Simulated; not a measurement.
TiNi under changes of volume

One of the cells (13.403 Å³/atom); the others are scaled copies at fixed shape and fractional positions:

```
Ni Ti
1.0
     2.73580    0.00000    0.00000
     0.00000    2.73580    0.00000
     0.00000    0.00000    3.58141
Ni Ti
1 1
Direct
  0.00000 0.00000 0.00000
  0.50000 0.50000 0.50000
```

The cell comes from a database or a generator and needn't be the stable form of this composition.

| Quantity | Value |
| --- | --- |
| Program | unnamed code |
| Functional | r2SCAN |
| Potentials or basis | all-electron LAPW, scalar-relativistic |
| Cutoff | 269 eV (chosen from the basis error) |
| Basis error allowed | 0.001 eV/atom |
| k mesh | 10 × 10 × 8 |
| Occupations | fermi-dirac, width 0.05 eV |
| Spin | collinear spin, ferromagnetic start |
| Starting moments | [1.0, 1.0] μB |

| volume (Å³/atom) | energy over the lowest point (meV/atom) | pressure (GPa) | moment (μB per cell) |
| --- | --- | --- | --- |
| 12.599 | 13.61 | 8.1 | 0.44 |
| 12.867 | ? | ? | ? |
| 13.135 | 0.00 | 0.5 | 0.50 |
| 13.403 | 2.16 | -2.7 | 0.54 |
| 13.671 | 9.44 | -5.6 | 0.59 |
| 13.939 | 21.24 | -8.1 | 0.65 |
| 14.207 | 37.02 | -10.3 | 0.72 |

Task: What does the run at 12.867 Å³/atom give?

Result: Energy over the lowest point 3.60 meV/atom; pressure 4.1 GPa; moment 0.47 μB per cell.

Worked out: A Birch-Murnaghan fit of order 3 (a polynomial in V^(-2/3)) to the other rows has its minimum at 13.16 Å³/atom with B0 = V·E''(V) = 166 GPa and B' = 4.9 at fixed shape and positions, which overstates the stiffness. It gives 3.56 meV/atom at 12.867 Å³/atom, against the run's 3.60, and -dE/dV = 4.0 GPa, against 4.1. A parabola through the other rows of the moment, of slope 0.107 μB per Å³/atom there, gives 0.46 μB, against the run's 0.47.

Energies are extrapolated to zero smearing.

Cost: 7 timed runs behind this (r2SCAN single point; inputs of 2 atoms) needed 40 to 54 s of wall time each (median 44 s), on 2 threads of Arm Neoverse V2. Launch command: `dft run input.yaml --threads 2 --pin off --max-ram 6144MiB --backend cpu --events-out ev --progress --plain --runs-dir out`. The hosts were shared with other jobs. The program was a development build.
